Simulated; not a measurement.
## MnRh: the effect of fixed moment

Crystal: MnRh.

```
Rh Mn
1.0
     3.04400    0.00000    0.00000
     0.00000    3.04400    0.00000
     0.00000    0.00000    3.04400
Rh Mn
1 1
Cartesian
  1.5220 1.5220 1.5220
  0.0000 0.0000 0.0000
```

Alike in all runs:

```yaml
Program: an electronic-structure code
Task: single point
Functional: PBEsol
Potentials_or_basis: built-in PAW
Cutoff: "420 eV (not typed: the program's choice for these potentials)"
k_mesh: 7 × 7 × 7
Occupations: fermi-dirac, width 0.05 eV
```

Q: One run gave: energy over the lowest run 549.1 meV/atom; pressure -27.5 GPa. Which fixed moment did it use?
A. 6.9
B. 9.2
C. 5.8
D. 0
E. 1.1

A: D.

```tsv
fixed moment	spin	starting moments	energy over the lowest run (meV/atom)	pressure (GPa)
0	collinear spin, program default start	-	549.1	-27.5
1.1	collinear spin, ferromagnetic start	[0.1434782609, 0.9565217391] μB	459.9	-23.4
2.3	collinear spin, ferromagnetic start	[0.3, 2.0] μB	232.3	-17.7
3.4	collinear spin, ferromagnetic start	[0.4434782609, 2.9565217391] μB	34.8	-13.4
4.6	collinear spin, ferromagnetic start	[0.6, 4.0] μB	0.0	-6.1
5.8	collinear spin, ferromagnetic start	[0.7565217391, 5.0434782609] μB	444.3	8.2
6.9	collinear spin, ferromagnetic start	[0.9, 6.0] μB	1415.7	27.1
9.2	collinear spin, ferromagnetic start	[1.2, 8.0] μB	5819.7	91.4
```

Caveats: the total moment is fixed, so each spin has its own Fermi level; the PAW data sets come from PBE, with cores solved anew for the run's functional, which leaves a small shift of forces and pressure; the thresholds are loose for stress; the starting moments weren't kept (some runs); the pressure on the cell as given is tens of GPa (some runs).

Timing: 8 timed runs behind this (PBEsol single point; inputs of 2 atoms) needed 0.85 to 1.8 s of wall time each (median 1.6 s), on 2 threads of Arm Neoverse V2. Launch command: `dft run input.yaml --threads 2 --pin off --max-ram 5632MiB --backend cpu --events-out ev --progress --plain --runs-dir out`. The hosts were shared, and the program was a development build.
